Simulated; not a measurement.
**One structure, 4 elements: MgO, MgS, MgSe, MgTe**

Plane-wave DFT with scalar-relativistic PAW potentials, cutoff 420 eV, Γ-centred meshes chosen by cell and gap, Gaussian smearing with energies taken to zero width. Every cell was relaxed (cell and atoms) in a run of its own, within the symmetry of its start. Functional: PBE.

All members share space group P6_3mc and the same sites; only the element on one set of sites changes (O, S, Se, Te). Members needn't be the stable form of their composition. Energies over the elements, where given, are against the elements' standard states in the same functional (H₂, N₂, O₂ and halogens uncorrected, Hg as a solid). The first member:

Space group P6_3mc (No. 186). a = 3.315 Å, b = 3.315 Å, c = 5.118 Å, α = 90.00°, β = 90.00°, γ = 120.00°
```csv
atom,site,symmetry,x,y,z
Mg,2b,3m.,0.3333,0.6667,0.0062
O,2b,3m.,0.3333,0.6667,0.3984
```

```csv
compound,V (Å³/atom),a (Å),c (Å),gap on mesh (eV),energy over elements (eV/atom)
MgO,12.18,3.315,5.118,3.41,-2.617
MgSe,26.92,4.256,6.865,2.56,-1.261
MgTe,34.49,4.610,7.496,2.37,-0.883
```

Task: Predict the member with S.

Result: V (Å³/atom) 23.10, a (Å) 4.055, c (Å) 6.491, gap on mesh (eV) 3.38, energy over elements (eV/atom) -1.439. Interpolating linearly in period between O and Se would give 19.55 Å³/atom (15.4 % too small) and a gap of 2.99 eV, with -1.939 eV/atom over the elements. Over the whole series the volume grows at each step down the group; the gap narrows; binding against the elements weakens. The p levels of the anion rise down the group and lift the valence band, the usual cause of such narrowing. Less electronegative, larger anions gain less from charge transfer and lattice energy, in line with the weaker binding.

Spin-orbit coupling is left out, which matters for the bands of heavy elements.

Cost: 9 timed runs behind this (inputs of 2 to 32 atoms) took 5.3 to 67 s of wall time each (median 15 s), on 1 to 10 threads of various Arm Neoverse and Intel Xeon processors (where recorded). Launch command of the longest: `dft run input.yaml --threads 1 --pin off --max-ram 2560MiB --backend cpu --events-out ev --progress --plain --runs-dir out`. Some hosts were shared, so the times are rough. The program was a development build.
